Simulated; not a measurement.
The following input was run with an electronic-structure code.

```yaml
crystal:
  lattice:
    - [2.96616265, 0.0, 0.0]
    - [0.0, 2.96616265, 0.0]
    - [0.0, 0.0, 2.9661513593]
  atoms:
    - { symbol: V, position: [0.5, 0.5, 0.5], spin: 1.02 }
    - { symbol: Ru, position: [0.0, 0.0, 0.0], spin: -0.23 }
basis:
  ecutwfc: 500
kpoints:
  mp_grid: { grid: [14, 14, 14] }
hamiltonian:
  xc: r2scan
scf:
  occupations: { method: gaussian, width: 0.1 }
output:
  forces: true
  stress: true
  eigenvalues: true
  populations: true
magnetization:
  spin_polarized: true
relax:
  adjacent_minimum: "off"
  f_tol: 0.01
  max_steps: 30
  cell: { stress_tol: 0.1, fix: [volume] }
```

Run as
```bash
dft run input.yaml --threads 1 --pin off --max-ram 2560MiB --backend cpu --events-out ev --progress --plain --runs-dir out
```

Theory: DFT r2SCAN, scalar-relativistic, plane waves, PAW.

From the run's log, abridged:

```
Error: inconsistent input (relax.cell.fix, crystal.symmetry): fixing [volume] (`angles` and `shape` written out) leaves nothing of the cell free to relax: remove `relax.cell` for a fixed-cell relaxation, or fix less. These quantities alone would leave part of the cell free, but the crystal's symmetry holds that part; under `crystal.symmetry.detect: false` it is free to relax, which serves a start that departs from that symmetry: one that keeps it exactly pays for more k-points and feels next to no stress along that part
```

The program refused the input.

It took 0.2 s on 1 thread of Arm Neoverse V1 (shared host), peak memory 0.09 GiB.